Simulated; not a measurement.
Relaxed (001) slab cut from Rb$_{3}$I$_{2}$Br (space group Immm (No. 71)); the slab's formula is Rb3I2Br, its outer planes RbI (top) and RbI (bottom):

```xyz
12
Lattice="5.0334 0.0000 0.0000 0.0000 7.1691 0.0000 0.0000 0.0000 27.7468" Properties=species:S:1:pos:R:3 pbc="T T T"
I     0.0000    3.5845    7.5342
Rb    0.0000    0.0000    7.8315
Rb    2.5167    3.5845   10.0275
Br    2.5167    0.0000   10.0473
Rb    0.0000    0.0000   12.4739
I     0.0000    3.5845   12.6488
I     2.5167    0.0000   15.0981
Rb    2.5167    3.5845   15.2729
Rb    0.0000    0.0000   17.7193
Br    0.0000    3.5845   17.6996
Rb    2.5167    3.5845   19.9153
I     2.5167    0.0000   20.2127
```

Method: DFT PBEsol, scalar-relativistic, plane waves, PAW. Plane waves to 420 eV, a k mesh through Γ of 5×4×1 on the computed 12-atom cell and Gaussian smearing (0.05 eV); no spin polarisation. The cell repeats along c with a dipole correction in the vacuum.

The potential is the smooth part; its values at the atoms depend on the PAW datasets.

(1) How does the plane-averaged electrostatic potential energy of an electron run along c, counted from the top of the valence band?

Spin-orbit coupling is left out, which matters for the bands of heavy elements.

Results:

(1) (z (Å), V (eV)): (2.60, 5.45), (2.89, 5.45), (3.18, 5.45), (3.47, 5.45), (3.76, 5.45), (4.05, 5.44), (4.34, 5.44), (4.62, 5.44), (4.91, 5.43), (5.20, 5.40), (5.49, 5.36), (5.78, 5.25), (6.07, 5.01), (6.36, 4.47), (6.65, 3.28), (6.94, 1.79), (7.23, 0.20), (7.51, -2.00), (7.80, -3.53), (8.09, -2.59), (8.38, 0.42), (8.67, 2.77), (8.96, 3.24), (9.25, 2.14), (9.54, -1.32), (9.83, -4.92), (10.12, -5.70), (10.41, -3.08), (10.69, 0.89), (10.98, 3.20), (11.27, 3.66), (11.56, 3.01), (11.85, 0.82), (12.14, -2.09), (12.43, -3.47), (12.72, -2.52), (13.01, -0.37), (13.30, 1.60), (13.58, 3.13), (13.87, 3.80), (14.16, 3.13), (14.45, 1.60), (14.74, -0.37), (15.03, -2.52), (15.32, -3.47), (15.61, -2.09), (15.90, 0.82), (16.19, 3.01), (16.47, 3.66), (16.76, 3.20), (17.05, 0.89), (17.34, -3.08), (17.63, -5.70), (17.92, -4.92), (18.21, -1.32), (18.50, 2.14), (18.79, 3.24), (19.08, 2.77), (19.36, 0.42), (19.65, -2.59), (19.94, -3.53), (20.23, -2.00), (20.52, 0.20), (20.81, 1.79), (21.10, 3.28), (21.39, 4.47), (21.68, 5.01), (21.97, 5.25), (22.26, 5.36), (22.54, 5.40), (22.83, 5.43), (23.12, 5.44), (23.41, 5.44), (23.70, 5.44), (23.99, 5.45), (24.28, 5.45), (24.57, 5.45), (24.86, 5.45), (25.15, 5.45)

The vacuum level lies 5.45 eV above the top of the valence band.

Wall-clock times: PBEsol cell relaxation (6 atoms), 2.4 min; PBEsol relaxation (12 atoms), 4.5 min. They ran on one thread (processor not recorded). Launch command: `dft run input.yaml --threads 1 --pin off --max-ram 3072MiB --backend cpu --events-out ev --progress --plain --runs-dir out`. The times give a sense of scale, and aren't a controlled comparison. The program was a development build.
